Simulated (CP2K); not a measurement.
SnS2 (Berndtite-2T):

```xyz
3
Lattice="3.6390 0.0000 0.0000 -1.8195 3.1515 0.0000 0.0000 0.0000 5.8680" Properties=species:S:1:pos:R:3 pbc="T T T"
Sn    0.0000    0.0000    0.0000
S     1.8195    1.0505    4.4010
S     0.0000    2.1010    1.4670
```

Program: CP2K 2026.2. Alike in all runs: task band structure; cell as given; k mesh 8 × 8 × 5.

Problem. Order these runs on this cell by their pressure, lowest first.
A. level LDA; potentials or basis GTH_POTENTIALS Sn GTH-PADE-q4, S GTH-PADE-q6; TZVP-MOLOPT-PBE-GTH basis; spin off; smearing fermi-dirac 0.05 eV; EPS_DEFAULT 1.0E-9; NGRIDS 4; points a segment of the path (NPOINTS) 6; bands added on the path 4
B. level PBE; potentials or basis GTH_SOC_POTENTIALS Sn GTH-PBE-q4, S GTH-PBE-q6; TZVP-MOLOPT-PBE-GTH basis; spin SOC, no magnetisation; smearing fermi-dirac 0.05 eV; EPS_DEFAULT 1.0E-10; NGRIDS 5; points a segment of the path (NPOINTS) 10; bands added on the path 2; soc after scf yes
C. level r2SCAN; potentials or basis POTENTIAL_UZH Sn GTH-SCAN-q4, S GTH-SCAN-q6; TZVP-MOLOPT-SCAN-GTH basis; spin off; smearing fermi-dirac 0.1 eV; EPS_DEFAULT 1.0E-9; NGRIDS 5; points a segment of the path (NPOINTS) 10; bands added on the path 4

Solution. C (-2.9 GPa), A (-1.1 GPa), B (5.8 GPa).

Caveats: the basis of atomic orbitals isn't converged, which shifts pressures, moduli and gaps; this functional lacks dispersion, which binds the layers, so the pressure and a relaxed spacing across them are unreliable (some runs).

Wall time of the runs with 3 atoms in the input: LDA band structure, 10 s; PBE band structure with spin-orbit coupling, 22 s; r2SCAN band structure, 24 s. They ran on 2 threads of Arm Neoverse V1. Launch command: `OMP_NUM_THREADS=2 cp2k.psmp -i sns2_bands.inp -o sns2_bands.out`. This isn't a like-for-like benchmark. The hosts were shared with other jobs, which can slow a run.
